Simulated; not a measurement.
**ZnCdSeS: equation of state with PBEsol**

ZnCdSeS:

```xyz
4
Lattice="4.1075 0.0000 0.0000 -2.0538 3.5572 0.0000 0.0000 0.0000 6.8276" Properties=species:S:1:pos:R:3 pbc="T T T"
Cd    0.0000    0.0000    3.5297
Se    0.0000    2.3715    2.4140
Zn    0.0000    2.3715    6.7560
S     0.0000    0.0000    6.0900
```

The cell comes from a database or a generator and needn't be the stable form of this composition.

```
Program             : unnamed code
Task                : equation of state
Functional          : PBEsol
Potentials or basis : built-in PAW
Cutoff              : 420 eV
Density cutoff      : 1680 eV
k mesh              : 8 × 8 × 4
Occupations         : fermi-dirac, width 0.05 eV
Spin                : no spin polarisation
```

```json
{"Equilibrium volume": "23.46 Å³/atom (rough: see the caveat)", "Bulk modulus at fixed shape and positions": "63 GPa (rough)"}
```

Energy against volume, from the lowest point:
```tsv
volume (Å³/atom)	energy (meV/atom)
23.444	0.00
23.943	1.86
24.442	7.43
24.940	16.32
25.439	28.15
25.938	42.58
26.437	59.33
```

All runs of the series together: 50 s on 2 threads of Intel(R) Xeon(R) Processor @ 2.70GHz, on a shared host.

Caveat: the minimum lies near or beyond the end of the volumes run; the cell was scaled at fixed shape and fractional positions, which overstates the stiffness of a crystal with free parameters, most of all of layers and chains.
